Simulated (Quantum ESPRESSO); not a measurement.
Write the native input for Quantum ESPRESSO 7.5 that does the following.

| Item | Value |
| --- | --- |
| Task | single point |
| Functional | PBE |
| Potentials or basis | SSSP 1.3 efficiency PBE |
| Cutoff | 816 eV |
| Density cutoff | 6531 eV |
| k mesh | 6 × 6 × 9 |
| Occupations | fermi-dirac, width 0.05 eV |
| Spin | no spin polarisation |
| Mixing beta | 0.5 |
| Most SCF iterations | 120 |
| SCF threshold | 1.2e-09 Ry |

Crystal: TaN.

```
Ta N
1.0
     5.47294    0.16008   -0.62059
    -2.59783    4.22472    0.64611
    -0.34768    0.21724    2.88206
Ta N
3 3
Direct
  0.33419 0.66670 0.49934
  0.66628 0.33385 0.50213
  0.99708 0.99648 0.99916
  0.39061 0.99966 0.99680
  0.60955 0.60773 0.99838
  0.00229 0.39559 0.00419
```

One way to write it, as run:

pw.in

```
&CONTROL
  calculation = 'scf'
  prefix = 'pwscf'
  outdir = './tmp'
  pseudo_dir = './pseudo'
  tprnfor = .true.
  tstress = .true.
  disk_io = 'nowf'
/
&SYSTEM
  ibrav = 0
  nat = 6
  ntyp = 2
  ecutwfc = 60
  ecutrho = 480
  nbnd = 37
  occupations = 'smearing'
  smearing = 'fd'
  degauss = 0.00367493
/
&ELECTRONS
  conv_thr = 1.2d-09
  electron_maxstep = 120
  mixing_beta = 0.5
/
ATOMIC_SPECIES
Ta   180.9479 Ta_pbe_v1.uspp.F.UPF
N     14.0070 N.pbe-n-radius_5.UPF
CELL_PARAMETERS angstrom
   5.4729395300    0.1600833800   -0.6205894900
  -2.5978334900    4.2247202600    0.6461108000
  -0.3476781600    0.2172420100    2.8820643900
ATOMIC_POSITIONS crystal
Ta     0.3341943600    0.6667031300    0.4993389800
Ta     0.6662794900    0.3338462500    0.5021276400
Ta     0.9970789400    0.9964812000    0.9991599900
N      0.3906116900    0.9996569200    0.9968043700
N      0.6095471400    0.6077258100    0.9983751800
N      0.0022883800    0.3955867000    0.0041938400
K_POINTS automatic
6 6 9 0 0 0
```

Potentials or basis: SSSP 1.3 efficiency PBE.

Run with:

```console
$ OMP_NUM_THREADS=1 pw.x -in pw.in > pw.out
```

Results of the run:

```yaml
Pressure: 36.5 GPa
Largest_force: 4.169 eV/Å
Band_gap_on_the_k_mesh: none (metal or under the smearing width)
```

Caveat: the pressure on the cell as given is tens of GPa; forces of over 1 eV/Å show positions far from the minimum, so gaps and moduli don't describe the material at rest.

It took 6.8 min on 1 thread of Intel(R) Xeon(R) Platinum 8488C (Sapphire Rapids), with other jobs on the host, peak memory 0.86 GiB.
